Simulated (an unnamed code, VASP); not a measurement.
One calculation of Si, two programs

```
Si
1.0
     0.00000    2.66004    2.66004
     2.66004    0.00000    2.66004
     2.66004    2.66004    0.00000
Si
2
Direct
  0.75000 0.75000 0.75000
  0.50000 0.50000 0.50000
```

Alike in both runs: functional r2SCAN; k mesh 10 × 10 × 10; occupations gaussian, width 0.02 eV; no spin polarisation.

The unnamed code relaxed the structure, and its values are those at the end. VASP's run is a single point on that final structure, the one shown.

```csv
,VASP,unnamed code
version,VASP 6.6.1,unnamed code
potentials or method,"VASP PAW PBE potentials, release 64 (Si)","scalar-relativistic, plane waves, PAW"
plane-wave cutoff (eV),520,500
valence electrons in the cell,8,8
```

```tsv
	VASP	unnamed code	unnamed code less VASP
gap on the k mesh at the Fermi level (eV)	0.67	0.65	-0.017
least direct gap on the mesh (eV)	2.78	2.77	-0.019
pressure (GPa)	7.5	7.8	+0.27
```

With one functional, cell and mesh, what is left measures potentials, basis and numerics.

Caveats: the PAW data sets were made with another functional, which shifts forces and pressure a little (VASP). r2SCAN opens gaps a little over a GGA but as a rule still falls short of measured ones. A k mesh can miss the band edges.

How long it took:

|  | unnamed code | VASP |
| --- | --- | --- |
| wall time | 30 s | not given |
| run on | 1 thread | 1 core |
| processor | Intel Xeon at 2.5 GHz (Skylake/Cascade Lake) | Intel Xeon Platinum 8375C (Ice Lake) |
| launch command | `dft run input.yaml --threads 1 --pin off --max-ram 3072MiB --backend cpu --events-out ev --progress --plain --runs-dir out` | `mpirun -np 1 vasp_std > vasp.out` |

Each time is that of a single run on a host shared with other jobs, which can slow it. The unnamed code's time covers its whole relaxation, of 5 steps. The unnamed code was a development build.
